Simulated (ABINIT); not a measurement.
# AlPt3 (Pm-3m) in ABINIT: reference runs

Aim: a first look at AlPt3 with PBE, on the cell as given and on a disturbed one.

Program: ABINIT 10.8.3 (patched build). These are calculated values, not measurements. Logs are shortened: lines on timing, memory, paths and dates and some standing lists are left out, and cuts for length are marked. The log counts tension as positive stress, the text compression.

**1. Starting point**

Symmetry: Pm-3m, No. 221, cubic system. The conventional cell has a = 3.890 Å, b = 3.890 Å, c = 3.890 Å, α = 90.00°, β = 90.00°, γ = 90.00°. Pt (site symmetry 4/mmm) is surrounded by 8 Pt at 2.75 Å and 4 Al at 2.75 Å. Al (site symmetry m-3m) is surrounded by 12 Pt at 2.75 Å.

The cell comes from a database or a generator and needn't be the stable form of this composition.

**2. Single point, PBE**

Input file run.abi:

```
# Pseudopotentials
pp_dirpath "./"
pseudos "Pt.GGA_PBE-JTH.xml, Al.GGA_PBE-JTH.xml"

# Structure
acell 3*1.0
rprim
     7.3509056321     0.0000000000     0.0000000000
     0.0000000000     7.3509056321     0.0000000000
     0.0000000000     0.0000000000     7.3509056321
ntypat 2
znucl 78 13
natom 4
typat 1 1 1 2
xred
     0.5000000000     0.0000000000     0.5000000000
     0.5000000000     0.5000000000     0.0000000000
     0.0000000000     0.5000000000     0.5000000000
     0.0000000000     0.0000000000     0.0000000000

# Plane-wave basis
ecut 16.0
pawecutdg 32.0
pawxcdev 0

# k points
kptopt 1
ngkpt 7 7 7
nshiftk 1
shiftk 0.0 0.0 0.0

# Exchange and correlation
ixc 11

# Bands and occupations
nband 21
occopt 3
tsmear 0.05 eV

# SCF cycle
nstep 100
tolvrs 1.0e-9

# Output
iomode 3
prtwf 0
prtden 0
prteig 0
prtebands 0
enunit 2
```

Potentials or basis: JTH PAW PBE v2.0.

Launch:

```sh
$ abinit run.abi > log 2>&1
```

run.abo:

```text
.Version 10.8.3 of ABINIT
 Symmetries : space group Pm -3 m (#221); Bravais cP (primitive cubic)
================================================================================
 Values of the parameters that define the memory need of the present run
     intxc =       0    ionmov =       0      iscf =      17    lmnmax =      18
     lnmax =       6     mgfft =      30  mpssoang =       3    mqgrid =    3001
     natom =       4  nloc_mem =       2    nspden =       1   nspinor =       1
    nsppol =       1      nsym =      48    n1xccc =       1    ntypat =       2
    occopt =       3   xclevel =       2
       mpw =        1235          nfft =       27000          nkpt =          20
 PAW method is used; the additional fine FFT grid is defined by:
   mgfftf=        40    nfftf =     64000
================================================================================
================================================================================

--------------------------------------------------------------------------------
------------- Echo of variables that govern the present computation ------------
--------------------------------------------------------------------------------
 -outvars: echo values of preprocessed input variables --------
            acell      1.0000000000E+00  1.0000000000E+00  1.0000000000E+00 Bohr
              amu      1.95080000E+02  2.69815390E+01
             ecut      1.60000000E+01 Hartree
           enunit           2
              ixc          11
         kptrlatt        7    0    0      0    7    0      0    0    7
          kptrlen      5.14563394E+01
            natom           4
            nband          21
            ngfft          30      30      30
          ngfftdg          40      40      40
             nkpt          20
            nstep         100
             nsym          48
           ntypat           2
           occopt           3
        pawecutdg      3.20000000E+01 Hartree
         pawxcdev           0
           prtden           0
        prtebands           0
           prteig           0
            prtwf           0
            rprim      7.3509056321E+00  0.0000000000E+00  0.0000000000E+00
                       0.0000000000E+00  7.3509056321E+00  0.0000000000E+00
                       0.0000000000E+00  0.0000000000E+00  7.3509056321E+00
          spgroup         221
           tolvrs      1.00000000E-09
           tsmear      1.83746611E-03 Hartree
            typat      1  1  1  2
           useylm           1
           xangst      1.9449658687E+00  0.0000000000E+00  1.9449658687E+00
                       1.9449658687E+00  1.9449658687E+00  0.0000000000E+00
                       0.0000000000E+00  1.9449658687E+00  1.9449658687E+00
                       0.0000000000E+00  0.0000000000E+00  0.0000000000E+00
            xcart      3.6754528161E+00  0.0000000000E+00  3.6754528161E+00
                       3.6754528161E+00  3.6754528161E+00  0.0000000000E+00
                       0.0000000000E+00  3.6754528161E+00  3.6754528161E+00
                       0.0000000000E+00  0.0000000000E+00  0.0000000000E+00
             xred      5.0000000000E-01  0.0000000000E+00  5.0000000000E-01
                       5.0000000000E-01  5.0000000000E-01  0.0000000000E+00
                       0.0000000000E+00  5.0000000000E-01  5.0000000000E-01
                       0.0000000000E+00  0.0000000000E+00  0.0000000000E+00
            znucl       78.00000   13.00000

================================================================================

 chkinp: Checking input parameters for consistency.

================================================================================
== DATASET  1 ==================================================================

--- !DatasetInfo
iteration_state: {dtset: 1, }
dimensions: {natom: 4, nkpt: 20, mband: 21, nsppol: 1, nspinor: 1, nspden: 1, mpw: 1235, }
cutoff_energies: {ecut:  16.0, pawecutdg:  32.0, }
electrons: {nelect:   3.30000000E+01, charge:   0.00000000E+00, occopt:   3.00000000E+00, tsmear:   1.83746611E-03, }
meta: {optdriver: 0, ionmov: 0, optcell: 0, iscf: 17, paral_kgb: 0, }
...

 Exchange-correlation functional for the present dataset will be:
  GGA: Perdew-Burke-Ernzerhof functional - ixc=11
  J.P.Perdew, K.Burke, M.Ernzerhof, PRL 77, 3865 (1996)

 Real(R)+Recip(G) space primitive vectors, cartesian coordinates (Bohr,Bohr^-1):
 R(1)=  7.3509056  0.0000000  0.0000000  G(1)=  0.1360377  0.0000000  0.0000000
[... 100 lines left out ...]
- [ -0.00000000E+00,  -0.00000000E+00,  -0.00000000E+00, ]
- [ -0.00000000E+00,  -0.00000000E+00,  -0.00000000E+00, ]
force_length_stats: {min:   0.00000000E+00, max:   0.00000000E+00, mean:   0.00000000E+00, }
...

 Integrated electronic density in atomic spheres:
 ------------------------------------------------
 Atom  Sphere_radius  Integrated_density
    1        2.51622          8.72427890
    2        2.51622          8.72427890
    3        2.51622          8.72427890
    4        1.90363          0.71451018

================================================================================

 ----iterations are completed or convergence reached----

 Mean square residual over all n,k,spin=   79.772E-08; max=  23.126E-05
 reduced coordinates (array xred) for    4 atoms
       0.500000000000      0.000000000000      0.500000000000
       0.500000000000      0.500000000000      0.000000000000
       0.000000000000      0.500000000000      0.500000000000
       0.000000000000      0.000000000000      0.000000000000
 rms dE/dt=  0.0000E+00; max dE/dt=  0.0000E+00; dE/dt below (all hartree)
    1       0.000000000000      0.000000000000      0.000000000000
    2       0.000000000000      0.000000000000      0.000000000000
    3       0.000000000000      0.000000000000      0.000000000000
    4       0.000000000000      0.000000000000      0.000000000000

 cartesian coordinates (angstrom) at end:
    1      1.94496586868343     0.00000000000000     1.94496586868343
    2      1.94496586868343     1.94496586868343     0.00000000000000
    3      0.00000000000000     1.94496586868343     1.94496586868343
    4      0.00000000000000     0.00000000000000     0.00000000000000

 cartesian forces (hartree/bohr) at end:
    1     -0.00000000000000    -0.00000000000000    -0.00000000000000
    2     -0.00000000000000    -0.00000000000000    -0.00000000000000
    3     -0.00000000000000    -0.00000000000000    -0.00000000000000
    4     -0.00000000000000    -0.00000000000000    -0.00000000000000
 frms,max,avg= 0.0000000E+00 0.0000000E+00   0.000E+00  0.000E+00  0.000E+00 h/b

 cartesian forces (eV/Angstrom) at end:
    1     -0.00000000000000    -0.00000000000000    -0.00000000000000
    2     -0.00000000000000    -0.00000000000000    -0.00000000000000
    3     -0.00000000000000    -0.00000000000000    -0.00000000000000
    4     -0.00000000000000    -0.00000000000000    -0.00000000000000
 frms,max,avg= 0.0000000E+00 0.0000000E+00   0.000E+00  0.000E+00  0.000E+00 e/A
 length scales=  1.000000000000  1.000000000000  1.000000000000 bohr
              =  0.529177210544  0.529177210544  0.529177210544 angstroms
 Fermi (or HOMO) energy (hartree) =   0.35418   Average Vxc (hartree)=  -0.44001
 Eigenvalues (hartree) for nkpt=  20  k points:
 kpt#   1, nband= 21, wtk=  0.00292, kpt=  0.0000  0.0000  0.0000 (reduced coord)
  -0.03914    0.08424    0.13506    0.13506    0.13506    0.13524    0.13524    0.26257
   0.26257    0.26257    0.31927    0.31927    0.35792    0.36140    0.36140    0.36140
   0.37635    0.37635    0.37635    0.57818    0.61881
      occupation numbers for kpt#   1
   2.00000    2.00000    2.00000    2.00000    2.00000    2.00000    2.00000    2.00000
   2.00000    2.00000    2.00000    2.00000    0.23128    0.03861    0.03861    0.03861
   0.00001    0.00001    0.00001    0.00000    0.00000
 prteigrs : prtvol=0 or 1, do not print more k-points.

 Fermi (or HOMO) energy (eV) =   9.63785   Average Vxc (eV)= -11.97328
 Eigenvalues (   eV  ) for nkpt=  20  k points:
 kpt#   1, nband= 21, wtk=  0.00292, kpt=  0.0000  0.0000  0.0000 (reduced coord)
  -1.06512    2.29229    3.67511    3.67511    3.67511    3.68002    3.68002    7.14493
   7.14493    7.14493    8.68787    8.68787    9.73957    9.83424    9.83424    9.83424
  10.24111   10.24111   10.24111   15.73299   16.83866
 prteigrs : prtvol=0 or 1, do not print more k-points.

--- !EnergyTerms
iteration_state     : {dtset: 1, }
comment             : Components of total free energy in Hartree
kinetic             :  2.48589599168455E+01
hartree             :  9.88374177690618E+00
xc                  : -9.79652155454704E+00
Ewald energy        : -9.05393010319372E+01
psp_core            :  7.64542499984510E+00
local_psp           : -3.37771927753304E+01
PAW spherical_terms :  8.45607891006776E+00
internal            : -8.32688097581501E+01
'-kT*entropy'       : -8.56319347805611E-04
total_energy        : -8.32696660774979E+01
total_energy_eV     : -2.26588304620866E+03
...

--- !EnergyTermsDC
iteration_state     : {dtset: 1, }
comment             : '"Double-counting" decomposition of free energy'
band_energy         :  7.06579028685937E+00
Ewald energy        : -9.05393010319372E+01
psp_core            :  7.64542499984510E+00
xc_dc               : -8.43497634394217E+00
PAW spherical_terms :  9.94306815740376E-01
internal            : -8.32687552734345E+01
'-kT*entropy'       : -8.56319347805611E-04
total_energy_dc     : -8.32696115927823E+01
total_energy_dc_eV  : -2.26588156360402E+03
...

--- !EnergyTermsWithPAWCore
iteration_state     : {dtset: 1, }
comment             : 'Components of total free energy, including PAW core contributions'
Total energy        : -5.54841400488064E+04
Total energy DC     : -5.54841399943217E+04
Total energy (eV)   : -1.50980036539417E+06
Total energy DC (eV): -1.50980036391157E+06
...

 Cartesian components of stress tensor (hartree/bohr^3)
  sigma(1 1)= -1.94514609E-04  sigma(3 2)=  0.00000000E+00
  sigma(2 2)= -1.94514609E-04  sigma(3 1)=  0.00000000E+00
  sigma(3 3)= -1.94514609E-04  sigma(2 1)=  0.00000000E+00

-Cartesian components of stress tensor (GPa)         [Pressure=  5.7228E+00 GPa]
- sigma(1 1)= -5.72281736E+00  sigma(3 2)=  0.00000000E+00
- sigma(2 2)= -5.72281736E+00  sigma(3 1)=  0.00000000E+00
- sigma(3 3)= -5.72281736E+00  sigma(2 1)=  0.00000000E+00

== END DATASET(S) ==============================================================
================================================================================

 -outvars: echo values of variables after computation  --------
            acell      1.0000000000E+00  1.0000000000E+00  1.0000000000E+00 Bohr
           etotal     -8.3269611593E+01
            fcart     -0.0000000000E+00 -0.0000000000E+00 -0.0000000000E+00
                      -0.0000000000E+00 -0.0000000000E+00 -0.0000000000E+00
                      -0.0000000000E+00 -0.0000000000E+00 -0.0000000000E+00
                      -0.0000000000E+00 -0.0000000000E+00 -0.0000000000E+00
            rprim      7.3509056321E+00  0.0000000000E+00  0.0000000000E+00
                       0.0000000000E+00  7.3509056321E+00  0.0000000000E+00
                       0.0000000000E+00  0.0000000000E+00  7.3509056321E+00
           strten     -1.9451460859E-04 -1.9451460859E-04 -1.9451460859E-04
                       0.0000000000E+00  0.0000000000E+00  0.0000000000E+00
           xangst      1.9449658687E+00  0.0000000000E+00  1.9449658687E+00
                       1.9449658687E+00  1.9449658687E+00  0.0000000000E+00
                       0.0000000000E+00  1.9449658687E+00  1.9449658687E+00
                       0.0000000000E+00  0.0000000000E+00  0.0000000000E+00
             xred      5.0000000000E-01  0.0000000000E+00  5.0000000000E-01
                       5.0000000000E-01  5.0000000000E-01  0.0000000000E+00
                       0.0000000000E+00  5.0000000000E-01  5.0000000000E-01
                       0.0000000000E+00  0.0000000000E+00  0.0000000000E+00
 Calculation completed.
```

It took 21 s on 1 thread of Intel Xeon 6975P-C (Granite Rapids), shared host; peak memory 0.13 GiB.

What came out:

```yaml
Free_energy: -2265.8816 eV
Pressure: 5.7 GPa
Band_gap_on_the_k_mesh: none (metal or under the smearing width)
Valence_electrons_inside_the_program's_atomic_spheres: Pt 8.72; Al 0.71
```

Spin-orbit coupling is left out, which matters for the levels of Pt.

**3. Single point, PBE (atoms moved at random, drawn with an rms of 0.05 Å)**

Input file run.abi:

```
# Pseudopotentials
pp_dirpath "./"
pseudos "Pt.GGA_PBE-JTH.xml, Al.GGA_PBE-JTH.xml"

# Structure
acell 3*1.0 Angstrom
rprim
     3.8899317400     0.0000000000     0.0000000000
     0.0000000000     3.8899317400     0.0000000000
     0.0000000000     0.0000000000     3.8899317400
ntypat 2
znucl 78 13
natom 4
typat 1 1 1 2
xred
     0.4954050000    -0.0120100000     0.5023460000
     0.4993190000     0.5086710000     0.0015220000
     0.0065300000     0.4979330000     0.5091190000
     0.0080300000    -0.0046630000    -0.0058940000
chkprim 0
chksymtnons 0
tolsym 1.0e-6

# Plane-wave basis
ecut 435.382180 eV
pawecutdg 32.0
pawxcdev 0

# k points
kptopt 1
ngkpt 7 7 7
nshiftk 1
shiftk 0.0 0.0 0.0

# Exchange and correlation
ixc 11

# Bands and occupations
nband 21
occopt 3
tsmear 0.05 eV

# SCF cycle
nstep 100
tolvrs 1.0e-9

# Output
iomode 3
prtwf 0
prtden 0
prteig 0
prtebands 0
```

Potentials or basis: JTH PAW PBE v2.0.

Launch:

```sh
$ abinit run.abi > log 2>&1
```

run.abo:

```text
.Version 10.8.3 of ABINIT
 Symmetries : space group P1 (#  1); Bravais aP (primitive triclinic)
================================================================================
 Values of the parameters that define the memory need of the present run
     intxc =       0    ionmov =       0      iscf =      17    lmnmax =      18
     lnmax =       6     mgfft =      30  mpssoang =       3    mqgrid =    3001
     natom =       4  nloc_mem =       2    nspden =       1   nspinor =       1
    nsppol =       1      nsym =       1    n1xccc =       1    ntypat =       2
    occopt =       3   xclevel =       2
       mpw =        1235          nfft =       27000          nkpt =         172
 PAW method is used; the additional fine FFT grid is defined by:
   mgfftf=        40    nfftf =     64000
================================================================================
================================================================================

--------------------------------------------------------------------------------
------------- Echo of variables that govern the present computation ------------
[... 288 lines left out ...]

 -outvars: echo values of variables after computation  --------
            acell      1.8897261259E+00  1.8897261259E+00  1.8897261259E+00 Bohr
           etotal     -8.3267226767E+01
            fcart      9.8267600070E-03  2.1829901041E-02 -3.1402762893E-03
                       7.4153624361E-03 -1.5808708115E-02  6.6634084313E-03
                      -1.3513540532E-02 -9.4008260737E-03 -7.1315104099E-03
                      -3.7285819106E-03  3.3796331471E-03  3.6083782679E-03
            rprim      3.8899317400E+00  0.0000000000E+00  0.0000000000E+00
                       0.0000000000E+00  3.8899317400E+00  0.0000000000E+00
                       0.0000000000E+00  0.0000000000E+00  3.8899317400E+00
           strten     -2.1601534990E-04 -2.2431961452E-04 -2.2852217256E-04
                      -8.1819468788E-07 -9.0726770052E-07 -4.3821151136E-06
           xangst      1.9270916337E+00 -4.6718080197E-02  1.9540916499E+00
                       1.9423168265E+00  1.9786954681E+00  5.9204761083E-03
                       2.5401254262E-02  1.9369253811E+00  1.9804381575E+00
                       3.1236151872E-02 -1.8138751704E-02 -2.2927257676E-02
             xred      4.9540500000E-01 -1.2010000000E-02  5.0234600000E-01
                       4.9931900000E-01  5.0867100000E-01  1.5220000000E-03
                       6.5300000000E-03  4.9793300000E-01  5.0911900000E-01
                       8.0300000000E-03 -4.6630000000E-03 -5.8940000000E-03
 Calculation completed.
```

It took 2.6 min on 1 thread of Intel Xeon 6975P-C (Granite Rapids), shared host; peak memory 0.24 GiB.

Results:

- Free energy: -2265.8167 eV
- Pressure: 6.6 GPa
- Largest force: 1.242 eV/Å
- Band gap on the k mesh: none (metal or under the smearing width)
- Valence electrons inside the program's atomic spheres: Pt 8.71, 8.70; Al 0.71

Forces in eV/Å, atoms in the order of the input:
```
Pt   0.505  1.123 -0.161
Pt   0.381 -0.813  0.343
Pt  -0.695 -0.483 -0.367
Al  -0.192  0.174  0.186
```

Stress tensor (GPa, compression positive):
```
6.36 0.13 0.03
0.13 6.60 0.02
0.03 0.02 6.72
```

Levels at points of the mesh, in eV from the Fermi level:
| k point | band 15 | band 16 | band 17 | band 18 | band 19 | band 20 |
| --- | --- | --- | --- | --- | --- | --- |
| (0.00, 0.00, 0.00) | 0.22 | 0.33 | 0.58 | 0.59 | 0.59 | 6.07 |
